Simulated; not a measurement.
**An input for Nb**

The cell (1 atom) is Nb as a measured crystal structure (space group Im-3m). Source: COD entry 4000950; the sample's temperature and pressure aren't taken into account, and it need not be the stable phase.

Method: DFT, PBE, PAW, plane waves, scalar-relativistic.

```yaml
crystal:
  lattice:
    - [-1.66806, 1.66806, 1.66806]
    - [1.66806, -1.66806, 1.66806]
    - [1.66806, 1.66806, -1.66806]
  atoms:
    - { symbol: Nb, position: [0.0, 0.0, 0.0] }
hamiltonian:
  xc: pbe
  pseudopotentials: { kind: paw }
basis:
  ecutwfc: 420
kpoints:
  mp_grid: { grid: [11, 11, 11] }
scf:
  occupations: { method: fixed }
  lower_state_search: "off"
  max_iter: 80
output:
  forces: true
  stress: true
```

The run was started with:
```sh
dft run input.yaml --threads 2 --pin off --max-ram 5120MiB --backend cpu --events-out ev --progress --plain --runs-dir out
```

Machine: 2 threads of Arm Neoverse V1, on a shared host.

Question: Does the program run this input?

Answer: No, it refuses it: inconsistent input (scf.occupations.method, magnetization): a σ = 0 step fill (method: fixed, or a smearing width below the step floor) cannot realise an odd electron count (13) without a locked total moment — the per-k integer fill puts the same N_el/2 bands in each spin channel; set magnetization.spin_polarized: true with magnetization.spin_locking.lock_magnetization: hard and an odd magnetization.initial_magnetization (the unpaired electron then fills one channel), or use a smearing method with a finite width, such as fermi_dirac

Question: What has to change?

Answer: The setting at fault is “fixed occupations”: with Gaussian smearing of 0.05 eV and the automatic number of bands the same cell converges in 6 iterations, with no gap on the k-mesh. Changes that cure it: Fermi–Dirac smearing of 0.1 eV (6 iterations, free energy shifted by -27.5 meV/atom, zero-width estimate shifted by -1.8 meV/atom, pressure -3.2 GPa against -3.0).
